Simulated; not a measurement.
## V₂H under strain

Computed with DFT PBEsol, scalar-relativistic, plane waves, PAW. Settings: 420 eV cutoff, 8×12×8 k-mesh, Gaussian smearing of 0.10 eV, no spin polarisation.

The relaxed crystal:

```yaml
crystal:
  lattice:
    - [4.37908, 0.00000, 0.00000]
    - [0.00000, 2.91941, 0.00000]
    - [-0.55851, 0.00000, 4.36838]
  atoms:
    - { symbol: V, position: [0.77084, 0.00000, 0.73196] }
    - { symbol: V, position: [0.22916, 0.00000, 0.26804] }
    - { symbol: V, position: [0.27084, 0.50000, 0.73196] }
    - { symbol: V, position: [0.72916, 0.50000, 0.26804] }
    - { symbol: H, position: [0.50000, 0.00000, 0.00000] }
    - { symbol: H, position: [0.00000, 0.50000, 0.00000] }
```

Deformation: all cell vectors scaled alike, the atoms relaxed, all within the symmetry that the strain leaves. Energies are extrapolated to zero smearing. Stress is positive in compression, on the Cartesian axes of the cell above. On this cell's mesh the reference holds a stress of up to 0.17 GPa.

```tsv
strain (%)	ΔE (meV/atom)	a (Å)	b (Å)	c (Å)	σxx (GPa)	σyy (GPa)	σzz (GPa)	σyz (GPa)	σxz (GPa)	σxy (GPa)
-6.0	?	4.116	2.744	4.140	?	?	?	?	?	?
-4.0	96.4	4.204	2.803	4.228	32.11	31.89	32.23	0.00	-1.62	0.00
-2.0	22.5	4.292	2.861	4.316	14.10	13.85	14.10	0.00	-0.86	0.00
+0.0	0.0	4.379	2.919	4.404	0.05	-0.10	-0.09	0.00	-0.17	0.00
+2.0	20.6	4.467	2.978	4.492	-10.78	-10.75	-11.10	0.00	0.46	0.00
+4.0	77.0	4.554	3.036	4.580	-19.05	-18.77	-19.50	0.00	1.03	0.00
+6.0	?	4.642	3.095	4.668	?	?	?	?	?	?
```

Task: Fill in the row at -6.0 %.

Result: ΔE 231.7 meV/atom; σxx 55.03 GPa; σyy 54.95 GPa; σzz 55.18 GPa; σyz 0.00 GPa; σxz -2.47 GPa; σxy 0.00 GPa.

Task: Fill in the row at +6.0 %.

Result: ΔE 163.0 meV/atom; σxx -25.20 GPa; σyy -24.70 GPa; σzz -25.78 GPa; σyz 0.00 GPa; σxz 1.51 GPa; σxy 0.00 GPa.

Wall times with 6 atoms in the input, where recorded: PBEsol single point, 15 s; PBEsol relaxation (6 runs), 30 to 81 s each. They ran on one thread (processor not recorded). The times give a sense of scale, and aren't a controlled comparison. The program was a development build.
